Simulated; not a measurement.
# AgI: equation of state

Aim: scale the cell of AgI up and down at fixed shape and fractional positions, and get the equilibrium volume and bulk modulus with LAPW, PAW and all-electron datasets made for the crystal.

Method: DFT PBE, scalar-relativistic.

### 1 The system as given

Symmetry: Fm-3m, No. 225, cubic system. The conventional cell has a = 6.067 Å, b = 6.067 Å, c = 6.067 Å, α = 90.00°, β = 90.00°, γ = 90.00°. Ag (site symmetry m-3m) has 6 I at 3.03 Å as nearest neighbours. I (site symmetry m-3m) is surrounded by 6 Ag at 3.03 Å.

Structure file:

```
Ag I
1.0
     0.00000    3.03350    3.03350
     3.03350    0.00000    3.03350
     3.03350    3.03350    0.00000
Ag I
1 1
Direct
  0.00000 0.00000 0.00000
  0.50000 0.50000 0.50000
```

Structure: COD 1509386, as refined from experiment and not relaxed.

Atoms are numbered in the order of the input: Ag1, I2.

### 2 Volume × 0.95, LAPW

input.yaml

```yaml
crystal:
  lattice:
    - [0.0, 2.9820748112, 2.9820748112]
    - [2.9820748112, 0.0, 2.9820748112]
    - [2.9820748112, 2.9820748112, 0.0]
  atoms:
    - { symbol: Ag, position: [0.0, 0.0, 0.0] }
    - { symbol: I, position: [0.5, 0.5, 0.5] }
kpoints:
  mp_grid: { grid: [8, 8, 8] }
scf:
  occupations: { method: fermi_dirac, width: 0.01 }
hamiltonian:
  xc: pbe
  pseudopotentials: { kind: all_electron, lapw: { basis_error: 0.00025 } }
output:
  forces: true
  stress: true
  eigenvalues: true
```

The program printed, cut to the lines that bear on the results:

```text
LAPW: plane waves up to 8.089 Å⁻¹, error target 2.5e-4 eV per atom; small_component_spin mean_spin; Ag in spheres of 1.512 Å, 19 of its electrons in bands, Dirac shells []; I in spheres of 1.470 Å, 25 of its electrons in bands, Dirac shells []
[...]
Pseudopotentials: kind: all_electron
Pseudopotential: Ag, LAPW, valence charge 19, Koelling and Harmon's equation, gaussian nucleus
Pseudopotential: I, LAPW, valence charge 25, Koelling and Harmon's equation, gaussian nucleus
Functional definition: PBE
[...]
Crystal: 2 atoms, lattice volume = 53.038 Å³
Basis set: ecut = 249.30745543078615 eV, 459 PW (Γ), exchange–correlation at level 2
Bands: 27, of which v1, the nominal top of the filled ones, is band 22 counted from 1 (21 counted from 0)
Symmetry: 48 space group operations
Space group: Fm-3m (ITA 225), of the structure as read, at distance tolerance 3.8e-5 Å
k-points: 29 of 512
[...]
SCF iter   1: F=—  HF=-338298.575064 eV  |F-HF|=—  |Δ(HF+E_count)|=         —  Δρ=1.11e-2  dr2=1.28e-1  ethr=2.88e-4  ⟨swp⟩=3.0  Hψ=5189  notcnv=0
[...]
the basis was enlarged: its passes take 48.7 KiB over the memory plan, 1 of 1 planned eigensolver slots
[...]
SCF iter   7: F=-338298.477992 eV  HF=-338298.477992 eV  |F-HF|=8.15e-10  |Δ(HF+E_count)|=   3.00e-7  Δρ=2.00e-6  dr2=1.85e-9  ethr=6.67e-10  ⟨swp⟩=3.0  Hψ=2373  notcnv=0
[...]
SCF converged after 7 iterations
Free energy (F): -338298.477992 eV
[...]
E sigma→0 (E₀):  -338298.477992 eV
Fermi energy:    12.548926 eV
[...]
--- Forces (eV/Å), atoms counted from 1 ---
  atom   1  Ag     0.00000000    -0.00000000     0.00000000
  atom   2  I      0.00000000    -0.00000000    -0.00000000
[...]
--- Stress (GPa, compression-positive) ---
        4.330996       0.000000       0.000000
        0.000000       4.330996      -0.000000
        0.000000      -0.000000       4.330996
  P = ⅓ Tr σ = 4.3310 GPa (43.310 kbar)
--- Band table (eV; the first three rows and the last of 29) ---
[...]
```

It took 10 s on 1 thread, shared host.

Result: pressure 4.33 GPa; gap on the k mesh 0.46 eV.

### 3 Volume × 0.95, PAW

input.yaml, as its differences from that of step 2:

```diff
@@ -14,3 +14,3 @@
   xc: pbe
-  pseudopotentials: { kind: all_electron, lapw: { basis_error: 0.00025 } }
+  pseudopotentials: { kind: paw }
 output:
@@ -19 +19,2 @@
   eigenvalues: true
+  efg: { contact_densities: true }
```

The program printed, cut to the lines that bear on the results:

```text
Ag, I: output.efg is read without spin–orbit coupling, which moves field gradients at and beside such atoms by some per cent and up to a factor of two; PAW files take it under magnetization.noncollinear and magnetization.spin_orbit
[...]
Pseudopotentials: kind: paw
Pseudopotential: Ag, paw, valence charge 19, recommended cutoff 420 eV (normal)
Pseudopotential: I, paw, valence charge 17, recommended cutoff 420 eV (normal)
Functional definition: PBE
[...]
Crystal: 2 atoms, lattice volume = 53.038 Å³
Basis set: ecut = 420 eV, 1037 PW (Γ), exchange–correlation on 60×60×60 points (8 copies of the dense FFT grid, shifted against one another)
Bands: 22, of which v1, the nominal top of the filled ones, is band 18 counted from 1 (17 counted from 0)
Symmetry: 48 space group operations
Space group: Fm-3m (ITA 225), of the structure as read, at distance tolerance 3.8e-5 Å
k-points: 29 of 512
[...]
SCF converged after 6 iterations
Free energy (F): -15103.753903 eV
[...]
E sigma→0 (E₀):  -15103.753903 eV
Fermi energy:    10.865025 eV
[...]
--- Forces (eV/Å), atoms counted from 1 ---
  atom   1  Ag    -0.00000000     0.00000000    -0.00000000
  atom   2  I      0.00000000    -0.00000000     0.00000000
[...]
--- Stress (GPa, compression-positive) ---
        4.325471       0.000000      -0.000000
        0.000000       4.325471      -0.000000
       -0.000000      -0.000000       4.325471
  P = ⅓ Tr σ = 4.3255 GPa (43.255 kbar)
--- PAW observables at the nuclei: V_zz in 10²¹ V/m², potentials from the cell's mean, atoms counted from 1 ---
  atom   1  Ag V_zz =    +0.000000   η = 0.0000   by run symmetry: forbidden
            electrostatic potential = -7477.754690 V   contact ρ = 948368.008157 e/Å³
  atom   2  I  V_zz =    +0.000000   η = 0.0000   by run symmetry: forbidden
            electrostatic potential = -8891.515884 V   contact ρ = 1603938.207410 e/Å³
--- Band table (eV; the first three rows and the last of 29) ---
[... band rows left out ...]
[...]
```

Run time: 3.7 s. Hardware: 1 thread, shared host.

In short: pressure 4.33 GPa; gap on the k mesh 0.46 eV.

### 4 Volume × 0.95, crystal datasets

input.yaml, as its differences from that of step 3:

```diff
@@ -14,3 +14,3 @@
   xc: pbe
-  pseudopotentials: { kind: paw }
+  pseudopotentials: { kind: all_electron, datasets: crystal }
 output:
```

The program printed, cut to the lines that bear on the results:

```text
[...]
Ag, I: output.efg is read without spin–orbit coupling, which moves field gradients at and beside such atoms by some per cent and up to a factor of two; PAW files take it under magnetization.noncollinear and magnetization.spin_orbit
[...]
Pseudopotentials: kind: all_electron
Pseudopotential: Ag, paw, valence charge 19, recommended cutoff 240 eV (normal), Koelling and Harmon's equation, gaussian nucleus
Pseudopotential: I, paw, valence charge 17, recommended cutoff 240 eV (normal), Koelling and Harmon's equation, gaussian nucleus
Functional definition: PBE
[...]
Crystal: 2 atoms, lattice volume = 53.038 Å³
Basis set: ecut = 240 eV, 459 PW (Γ), exchange–correlation on 48×48×48 points (8 copies of the dense FFT grid, shifted against one another)
Bands: 13, of which v1, the nominal top of the filled ones, is band 9 counted from 1 (8 counted from 0)
Symmetry: 48 space group operations
[...]
  atom   1  Ag    -0.00000000     0.00000000     0.00000000
  atom   2  I      0.00000000    -0.00000000    -0.00000000
[...]
--- Stress (GPa, compression-positive) ---
        4.331284       0.000000       0.000000
        0.000000       4.331284      -0.000000
        0.000000      -0.000000       4.331284
  P = ⅓ Tr σ = 4.3313 GPa (43.313 kbar)
  It holds what live shells' own plane waves past their cutoff add
--- PAW observables at the nuclei: V_zz in 10²¹ V/m², potentials from the cell's mean, atoms counted from 1 ---
  atom   1  Ag V_zz =    +0.000000   η = 0.0000   by run symmetry: forbidden
            electrostatic potential = -7477.702045 V   contact ρ = 948370.552645 e/Å³
  atom   2  I  V_zz =    +0.000000   η = 0.0000   by run symmetry: forbidden
            electrostatic potential = -8891.483010 V   contact ρ = 1603748.551105 e/Å³
--- Band table (eV; the first three rows and the last of 29) ---
  k-point 0: bands = ["-1.1370", "8.7375", "8.7375", "8.7858", "8.7858", "8.7858", "10.7583", "10.7583", "10.7583", "13.4185", "20.4557"]
[...]
```

Run time: 5.4 s. Hardware: 1 thread, shared host.

Read from it: pressure 4.33 GPa; gap on the k mesh 0.46 eV.

### 5 Volume × 0.975, LAPW

input.yaml

```yaml
crystal:
  lattice:
    - [0.0, 3.0080071981, 3.0080071981]
    - [3.0080071981, 0.0, 3.0080071981]
    - [3.0080071981, 3.0080071981, 0.0]
  atoms:
    - { symbol: Ag, position: [0.0, 0.0, 0.0] }
    - { symbol: I, position: [0.5, 0.5, 0.5] }
kpoints:
  mp_grid: { grid: [8, 8, 8] }
scf:
  occupations: { method: fermi_dirac, width: 0.01 }
hamiltonian:
  xc: pbe
  pseudopotentials: { kind: all_electron, lapw: { basis_error: 0.00025 } }
output:
  forces: true
  stress: true
  eigenvalues: true
```

The program printed, cut to the lines that bear on the results:

```text
LAPW: plane waves up to 8.002 Å⁻¹, error target 2.5e-4 eV per atom; small_component_spin mean_spin; Ag in spheres of 1.526 Å, 19 of its electrons in bands, Dirac shells []; I in spheres of 1.482 Å, 25 of its electrons in bands, Dirac shells []
[...]
Pseudopotentials: kind: all_electron
Pseudopotential: Ag, LAPW, valence charge 19, Koelling and Harmon's equation, gaussian nucleus
Pseudopotential: I, LAPW, valence charge 25, Koelling and Harmon's equation, gaussian nucleus
Functional definition: PBE
[...]
Crystal: 2 atoms, lattice volume = 54.434 Å³
Basis set: ecut = 243.95484047836007 eV, 459 PW (Γ), exchange–correlation at level 2
Bands: 27, of which v1, the nominal top of the filled ones, is band 22 counted from 1 (21 counted from 0)
Symmetry: 48 space group operations
Space group: Fm-3m (ITA 225), of the structure as read, at distance tolerance 3.8e-5 Å
k-points: 29 of 512
[...]
SCF iter   1: F=—  HF=-338298.604300 eV  |F-HF|=—  |Δ(HF+E_count)|=         —  Δρ=1.09e-2  dr2=1.29e-1  ethr=2.91e-4  ⟨swp⟩=3.0  Hψ=5179  notcnv=0
[...]
the basis was enlarged: its passes take 48.7 KiB over the memory plan, 1 of 1 planned eigensolver slots
[...]
SCF iter   7: F=-338298.509529 eV  HF=-338298.509529 eV  |F-HF|=1.75e-9  |Δ(HF+E_count)|=   3.44e-7  Δρ=1.94e-6  dr2=1.84e-9  ethr=7.12e-10  ⟨swp⟩=3.0  Hψ=2374  notcnv=0
[...]
SCF converged after 7 iterations
Free energy (F): -338298.509529 eV
[...]
E sigma→0 (E₀):  -338298.509529 eV
Fermi energy:    12.056437 eV
[...]
--- Forces (eV/Å), atoms counted from 1 ---
  atom   1  Ag    -0.00000000     0.00000000     0.00000000
  atom   2  I      0.00000000    -0.00000000    -0.00000000
[...]
--- Stress (GPa, compression-positive) ---
        2.946245      -0.000000       0.000000
       -0.000000       2.946245       0.000000
        0.000000       0.000000       2.946245
  P = ⅓ Tr σ = 2.9462 GPa (29.462 kbar)
--- Band table (eV; the first three rows and the last of 29) ---
[...]
```

Wall time 10 s (1 thread, shared host).

Result: pressure 2.95 GPa; gap on the k mesh 0.53 eV.

### 6 Volume × 0.975, PAW

input.yaml, as its differences from that of step 5:

```diff
@@ -14,3 +14,3 @@
   xc: pbe
-  pseudopotentials: { kind: all_electron, lapw: { basis_error: 0.00025 } }
+  pseudopotentials: { kind: paw }
 output:
@@ -19 +19,2 @@
   eigenvalues: true
+  efg: { contact_densities: true }
```

The program printed, cut to the lines that bear on the results:

```text
Ag, I: output.efg is read without spin–orbit coupling, which moves field gradients at and beside such atoms by some per cent and up to a factor of two; PAW files take it under magnetization.noncollinear and magnetization.spin_orbit
[...]
Pseudopotentials: kind: paw
Pseudopotential: Ag, paw, valence charge 19, recommended cutoff 420 eV (normal)
Pseudopotential: I, paw, valence charge 17, recommended cutoff 420 eV (normal)
Functional definition: PBE
[...]
Crystal: 2 atoms, lattice volume = 54.434 Å³
Basis set: ecut = 420 eV, 1067 PW (Γ), exchange–correlation on 60×60×60 points (8 copies of the dense FFT grid, shifted against one another)
Bands: 22, of which v1, the nominal top of the filled ones, is band 18 counted from 1 (17 counted from 0)
Symmetry: 48 space group operations
Space group: Fm-3m (ITA 225), of the structure as read, at distance tolerance 3.8e-5 Å
k-points: 29 of 512
[...]
SCF converged after 6 iterations
Free energy (F): -15103.785394 eV
[...]
E sigma→0 (E₀):  -15103.785394 eV
Fermi energy:    10.415653 eV
[...]
--- Forces (eV/Å), atoms counted from 1 ---
  atom   1  Ag    -0.00000000    -0.00000000    -0.00000000
  atom   2  I      0.00000000    -0.00000000     0.00000000
[...]
--- Stress (GPa, compression-positive) ---
        2.940540       0.000000      -0.000000
        0.000000       2.940540       0.000000
        0.000000      -0.000000       2.940540
  P = ⅓ Tr σ = 2.9405 GPa (29.405 kbar)
--- PAW observables at the nuclei: V_zz in 10²¹ V/m², potentials from the cell's mean, atoms counted from 1 ---
  atom   1  Ag V_zz =    +0.000000   η = 0.0000   by run symmetry: forbidden
            electrostatic potential = -7477.320805 V   contact ρ = 948365.912254 e/Å³
  atom   2  I  V_zz =    +0.000000   η = 0.0000   by run symmetry: forbidden
            electrostatic potential = -8891.074770 V   contact ρ = 1603938.317219 e/Å³
--- Band table (eV; the first three rows and the last of 29) ---
[... band rows left out ...]
[...]
```

Wall time 4 s (1 thread, shared host).

Read from it: pressure 2.94 GPa; gap on the k mesh 0.53 eV.

(Part 1 of 2 ends here.)
